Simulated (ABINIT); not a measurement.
Wanted: the native input for an ABINIT 10.8.3 (patched build) run.

| Item | Value |
| --- | --- |
| Task | equation of state |
| Functional | RPBE |
| Potentials or basis | JTH PAW PBE v2.0 |
| Cutoff | 544 eV |
| k mesh | 9 × 9 × 9 |
| Occupations | fermi-dirac, width 0.05 eV |
| Spin | no spin polarisation |
| Fine-grid cutoff | 1088.46 eV |
| Exchange and correlation inside the PAW spheres | full angular mesh (pawxcdev 0, this build's default; the released program takes 1) |

Crystal: ZnS.

```xyz
2
Lattice="0.0000 2.7020 2.7020 2.7020 0.0000 2.7020 2.7020 2.7020 0.0000" Properties=species:S:1:pos:R:3 pbc="T T T"
Zn    4.0530    4.0530    4.0530
S     0.0000    0.0000    0.0000
```

The input as run:

run.abi

```
# Datasets: one volume each
ndtset 7
getwfk -1
scalecart1 3*0.9795861087
scalecart2 3*0.9864848297
scalecart3 3*0.9932883884
scalecart4 3*1.0000000000
scalecart5 3*1.0066227096
scalecart6 3*1.0131594038
scalecart7 3*1.0196128224

# Pseudopotentials
pp_dirpath "./"
pseudos "Zn.GGA_PBE-JTH.xml, S.GGA_PBE-JTH.xml"

# Structure
acell 3*1.0 Angstrom
rprim
     0.0000000000     2.7020000000     2.7020000000
     2.7020000000     0.0000000000     2.7020000000
     2.7020000000     2.7020000000     0.0000000000
ntypat 2
znucl 30 16
natom 2
typat 1 2
xred
     0.7500000000     0.7500000000     0.7500000000
     0.0000000000     0.0000000000     0.0000000000

# Plane-wave basis
ecut 544.227725 eV
pawecutdg 40.0

# k points
kptopt 1
ngkpt 9 9 9
nshiftk 1
shiftk 0.0 0.0 0.0

# Exchange and correlation
ixc 15

# Bands and occupations
nband 13
occopt 3
tsmear 0.05 eV

# SCF cycle
nstep 100
tolvrs 1.0e-9

# Output
iomode 3
prtwf 1
prtden 0
prteig 0
prtebands 0
enunit 1
```

Potentials or basis: JTH PAW PBE v2.0.

Command:

```sh
$ abinit run.abi > log 2>&1
```

Results of the run:

```
Equilibrium volume : 20.90 Å³/atom (rough: see the caveat)
Bulk modulus       : 62 GPa (rough)
```

Caveat: the cutoff is too short for stress, so the log's stress isn't used; pressures at fixed basis lie under the slope of the energies; the minimum lies near or beyond the end of the volumes run; the PAW data sets were made with another functional, which shifts forces and pressure a little.

Run time: 3.4 min on 1 thread of Arm Neoverse V2, on a shared host, peak memory 0.15 GiB.
